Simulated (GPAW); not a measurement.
Runs of GPAW 26.7.0 on ZnS. The structure is cubic, space group F-43m (No. 216). Conventional cell: a = 5.404 Å, b = 5.404 Å, c = 5.404 Å, α = 90.00°, β = 90.00°, γ = 90.00°. Around Zn (site symmetry -43m) lie 4 S at 2.34 Å. Around S (site symmetry -43m) lie 4 Zn at 2.34 Å. 

```csv
task,level,potentials or basis,cell,k mesh,cutoff (eV),smearing,optimizer,fmax,max steps,convergence,gap on the mesh (eV),pressure (GPa),V0 of scaled cells (Å³/atom),B0 (GPa)
equation of state,RPBE+D3,"the program's PAW data sets (release 1.2.1) made for this functional, pw",as given,7 × 7 × 7,600,fermi-dirac 0.05 eV,-,-,-,-,-,-,(a),(c)
equation of state,PW91,"PAW data sets generated in the run's folder for this functional, pw",as given,7 × 7 × 7,600,fermi-dirac 0.05 eV,-,-,-,-,-,-,20.08,(b)
relaxation of cell and atoms,revPBE+D3(BJ),"the program's PAW data sets (release 1.2.1) made for this functional, pw",relaxed,9 × 9 × 9,600,fermi-dirac 0.05 eV,LBFGS,0.05 eV/Å,40,density=1e-05 forces=0.0001,2.34,0.1,-,-
electron localisation function,AM05,"PAW data sets generated in the run's folder for this functional, pw",as given,6 × 6 × 6,510,fermi-dirac 0.01 eV,-,-,-,-,2.09,-1.4,-,-
equation of state,PBE+D3,"GPAW PAW data sets (gpaw-data 1.2.1), pw",as given,7 × 7 × 7,600,fermi-dirac 0.05 eV,-,-,-,-,-,-,19.50,79
```

Alike in all rows: no spin polarisation.

Estimate the missing entries.

(a) 19.68; (b) 71; (c) 73.

Caveats: the real-space grid changes only in steps as the cell moves (some runs); an odd mesh through Γ misses points on the zone boundary, where band edges often lie (some runs); the cutoff is short for stress and forces, so pressures can be off by a GPa or more (some runs).

Not every run made on this cell is shown here.

Run times: 5 timed runs behind this (inputs of 2 atoms) needed 8.2 s to 1.8 min of wall time each (median 66 s), on one thread of various AMD EPYC, Arm Neoverse and Intel Xeon processors. For example: revPBE+D3(BJ) cell relaxation, 45 s; RPBE+D3 equation of state, 66 s; PBE+D3 equation of state, 92 s; PW91 equation of state, 1.8 min. This isn't a like-for-like benchmark. The hosts were shared with other jobs, which can slow a run.
